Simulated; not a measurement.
Density of states of Mn3RhN (Pm-3m, a = 4.804 Å, b = 4.804 Å, c = 4.804 Å, α = 90.00°, β = 90.00°, γ = 90.00°), in states per eV and primitive cell, averaged over bins of 0.5 eV. Theory: DFT PBE, scalar-relativistic, plane waves, PAW.

Plane waves to 420 eV, a k mesh through Γ of 8×8×8 on the computed 5-atom cell and Gaussian smearing (0.10 eV); collinear spin from starting moments 4.41 4.41 4.41 0.55 -1.94 μB.

The cell is relaxed at this level. The states (both spins) are summed by tetrahedra on a 12×12×12 mesh at the self-consistent density. Energies are bin centres; the table starts no lower than −8 eV and ends at 6 eV, or lower where the solved bands end.

It is a metal at this level.

| E − E_F (eV) | total | Mn 3d down | Mn 3d up | Rh 4d up | N 2p up | Mn 4s down | Rh 4d down | Mn 4s up | N 2p down |
| --- | --- | --- | --- | --- | --- | --- | --- | --- | --- |
| -5.20 | 0.73 | 0.00 | 0.16 | 0.06 | 0.01 | 0.00 | 0.00 | 0.27 | 0.00 |
| -4.70 | 1.80 | 0.01 | 0.64 | 0.56 | 0.01 | 0.06 | 0.00 | 0.27 | 0.01 |
| -4.20 | 5.29 | 0.07 | 2.39 | 1.60 | 0.02 | 0.39 | 0.07 | 0.18 | 0.12 |
| -3.70 | 4.57 | 0.09 | 2.08 | 1.29 | 0.05 | 0.20 | 0.21 | 0.27 | 0.10 |
| -3.20 | 6.99 | 0.35 | 3.10 | 0.55 | 0.13 | 0.31 | 1.43 | 0.34 | 0.58 |
| -2.70 | 20.21 | 1.05 | 12.69 | 0.32 | 0.20 | 0.21 | 3.62 | 0.40 | 1.37 |
| -2.20 | 9.38 | 0.44 | 3.77 | 0.35 | 0.04 | 0.15 | 1.94 | 0.27 | 2.08 |
| -1.70 | 4.41 | 0.17 | 0.96 | 0.73 | 0.12 | 0.05 | 0.68 | 0.25 | 0.93 |
| -1.20 | 2.83 | 0.02 | 1.18 | 0.95 | 0.19 | 0.04 | 0.00 | 0.31 | 0.01 |
| -0.70 | 6.11 | 0.37 | 1.91 | 2.10 | 0.34 | 0.50 | 0.06 | 0.39 | 0.16 |
| -0.20 | 4.11 | 0.69 | 0.56 | 0.83 | 0.74 | 0.52 | 0.08 | 0.13 | 0.13 |
| 0.30 | 4.55 | 1.45 | 0.16 | 0.18 | 1.60 | 0.30 | 0.06 | 0.12 | 0.07 |
| 0.80 | 4.57 | 2.68 | 0.08 | 0.04 | 0.78 | 0.19 | 0.04 | 0.28 | 0.11 |
| 1.30 | 8.61 | 6.50 | 0.07 | 0.04 | 0.70 | 0.13 | 0.10 | 0.46 | 0.16 |
| 1.80 | 10.41 | 8.64 | 0.04 | 0.04 | 0.46 | 0.09 | 0.26 | 0.44 | 0.07 |
| 2.30 | 6.99 | 4.55 | 0.03 | 0.03 | 0.18 | 0.33 | 0.91 | 0.23 | 0.02 |
| 2.80 | 3.51 | 1.50 | 0.02 | 0.02 | 0.08 | 0.60 | 0.19 | 0.11 | 0.03 |
| 3.30 | 1.56 | 0.41 | 0.01 | 0.01 | 0.02 | 0.30 | 0.05 | 0.02 | 0.01 |

The columns after the total are the main Löwdin projections on the occupied valence shells of the potentials; 3 others are left out. The rest of the total lies in those, in shells that are empty in the free atom, which aren't projected, and between the atoms.

The run saw a state lower than the one given here.

Only this magnetic start was tried.

Cost: 1 run of about 2.2 core-minutes, on Intel Xeon Platinum 8488C (Sapphire Rapids) (shared hosts).